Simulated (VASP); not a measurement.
Ti6O, 7 atoms in the cell. It takes space group P-31m (No. 162, trigonal). The conventional cell has a = 5.130 Å, b = 5.130 Å, c = 4.740 Å, α = 90.00°, β = 90.00°, γ = 120.00°. Ti (site symmetry m) is surrounded by 1 O at 2.08 Å. Around O (site symmetry -3m) lie 6 Ti at 2.08 Å. 

```yaml
Program: VASP 6.6.1
Task: relaxation of cell and atoms
Functional: PBE
Potentials_or_basis: VASP PAW PBE potentials, release 64 (Ti_sv, O)
Cutoff: 520 eV
k_mesh: 6 × 6 × 6
Occupations: gaussian, width 0.1 eV
Spin: no spin polarisation
Further_INCAR_settings: ALGO = Normal; EDIFF = 1e-06; IBRION = 2; EDIFFG = -0.01; NSW = 90; ISIF = 3
```

Potentials or basis: VASP PAW PBE potentials, release 64 (Ti_sv, O).

The run is started by

```bash
$ cat potpaw_PBE.64/Ti_sv/POTCAR potpaw_PBE.64/O/POTCAR > POTCAR
$ mpirun -np 2 vasp_std > vasp.out
```

Hardware: 2 MPI ranks on Intel(R) Xeon(R) Platinum 8488C (Sapphire Rapids) (shared host).

**Question.** How long does it take, and how much memory?

**Answer.** Wall time 7.2 min on 2 MPI ranks on Intel(R) Xeon(R) Platinum 8488C (Sapphire Rapids), with other jobs on the host, peak memory 0.3 GiB a rank. Counts: scf iterations 65, k points 34, ion steps 7.
